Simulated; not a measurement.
**Structures of InAg₃: which is lowest?**

Plane-wave DFT with scalar-relativistic PAW potentials, cutoff 420 eV, Γ-centred meshes chosen by cell and gap, Gaussian smearing with energies taken to zero width. Every cell was relaxed (cell and atoms) in a run of its own, within the symmetry of its start. Functional: PBE.

Relaxed structures (starts from databases or built by putting these elements on another compound's sites):
A. Pm-3m, 4 atoms in the computed cell, a = 4.235 Å; sites (symmetry × multiplicity) In m-3m × 1, Ag 4/mm.m × 3; start: database
B. P6/mmm, 4 atoms in the computed cell, a = 4.904 Å, c = 5.421 Å; sites (symmetry × multiplicity) In 6/mmm × 1, Ag -6m2 × 2 + 6/mmm × 1; start: built

Task: Rank them by energy. Could pressure change the order?

Result:
```csv
structure,group,E − E(lowest) (meV/atom),V (Å³/atom),gap on mesh (eV)
A,Pm-3m,0.0,18.99,0.00
B,P6/mmm,412,28.23,0.00
```

A is lowest, 412 meV/atom under B. The lowest is also the densest of these, so pressure wouldn't bring one of the others in at first order. Other structures may lie lower than all of these, and vibrations aren't counted.

Of two timed runs behind this (PBE cell relaxation; inputs of 4 atoms), the shorter took 51 s of wall time and the longer 96 s, on one thread of Arm Neoverse V2 (where recorded). Some hosts were shared, so the times are rough. The program was a development build.
